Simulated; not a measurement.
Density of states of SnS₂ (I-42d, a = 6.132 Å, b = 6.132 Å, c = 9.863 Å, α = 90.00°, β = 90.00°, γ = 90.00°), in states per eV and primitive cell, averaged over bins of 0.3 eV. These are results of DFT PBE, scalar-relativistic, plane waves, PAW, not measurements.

Settings: cutoff 420 eV, Γ-centred mesh 6×6×6 on the computed 6-atom cell, Gaussian smearing of 0.02 eV; no spin polarisation.

The cell is relaxed at this level. The states (both spins) are summed by tetrahedra on a 9×9×9 mesh at the self-consistent density. Energies are bin centres; the table starts no lower than −8 eV and ends at 6 eV, or lower where the solved bands end.

The gap is 1.89 eV at this level, with the zero inside it.

```
E − E_F (eV) total S 3p Sn 5p Sn 5s S 3s
       -7.90   1.11  0.42   0.02   0.61  0.06
       -7.60   2.76  1.04   0.09   1.34  0.25
       -7.30   2.35  0.89   0.11   1.04  0.29
       -7.00   0.55  0.21   0.03   0.22  0.08
       -6.70   1.68  0.65   0.10   0.63  0.28
       -6.40   2.29  0.89   0.14   0.81  0.43
       -6.10   1.64  0.65   0.11   0.55  0.32
       -5.80   0.64  0.26   0.04   0.20  0.13
       -5.50   0.19  0.08   0.01   0.06  0.04
       -5.20   0.00  0.00   0.00   0.00  0.00
       -4.90   0.00  0.00   0.00   0.00  0.00
       -4.60   0.50  0.31   0.17   0.00  0.01
       -4.30   5.01  3.21   1.58   0.04  0.11
       -4.00   5.81  3.83   1.66   0.06  0.17
       -3.70   2.18  1.47   0.59   0.02  0.07
       -3.40   3.48  2.48   0.74   0.04  0.17
       -3.10   6.81  5.00   1.31   0.07  0.33
       -2.80   3.78  2.91   0.62   0.02  0.16
       -2.50   8.73  7.27   0.98   0.04  0.31
       -2.20   3.93  3.39   0.36   0.01  0.13
       -1.90   2.81  2.62   0.10   0.01  0.03
       -1.60   8.18  7.80   0.17   0.02  0.07
       -1.30   9.44  9.09   0.14   0.02  0.06
       -1.00   6.01  5.85   0.05   0.01  0.01
       -0.70   0.00  0.00   0.00   0.00  0.00
       -0.40   0.00  0.00   0.00   0.00  0.00
       -0.10   0.00  0.00   0.00   0.00  0.00
        0.20   0.00  0.00   0.00   0.00  0.00
        0.50   0.00  0.00   0.00   0.00  0.00
        0.80   0.00  0.00   0.00   0.00  0.00
        1.10   0.17  0.09   0.00   0.06  0.01
        1.40   1.43  0.80   0.03   0.48  0.08
        1.70   6.90  3.75   0.37   2.27  0.30
        2.00   4.16  2.19   0.33   1.34  0.13
        2.30   0.68  0.38   0.03   0.22  0.01
        2.60   0.03  0.01   0.02   0.00  0.00
        2.90   1.11  0.21   0.65   0.01  0.10
        3.20   2.75  0.57   1.62   0.02  0.19
        3.50   4.54  1.03   2.71   0.03  0.26
        3.80   6.22  1.37   3.56   0.04  0.46
        4.10   3.91  0.95   2.16   0.05  0.21
        4.40   4.49  1.09   2.43   0.06  0.22
        4.70   2.99  0.72   1.66   0.04  0.12
        5.00   2.64  0.63   1.35   0.03  0.08
        5.30   2.51  0.59   1.17   0.04  0.08
        5.60   4.13  0.90   1.83   0.05  0.11
```

The columns after the total are the main Löwdin projections on the occupied valence shells of the potentials; 1 other is left out. The rest of the total lies in those, in shells that are empty in the free atom, which aren't projected, and between the atoms.

This form isn't the usual stable structure of the compound.

Time and hardware: 3 timed runs behind this (inputs of 2 to 32 atoms) took 6.6 to 89 s of wall time each, on 1 to 10 threads of Intel Xeon 6975P-C (Granite Rapids) or Intel Xeon Platinum 8259CL (Skylake/Cascade Lake), where recorded. Of these: PBE single point, 89 s on one thread. Launch command of the longest: `dft run input.yaml --threads 1 --pin off --max-ram 2560MiB --backend cpu --events-out ev --progress --plain --runs-dir out`. Some hosts were shared, and the program was a development build.
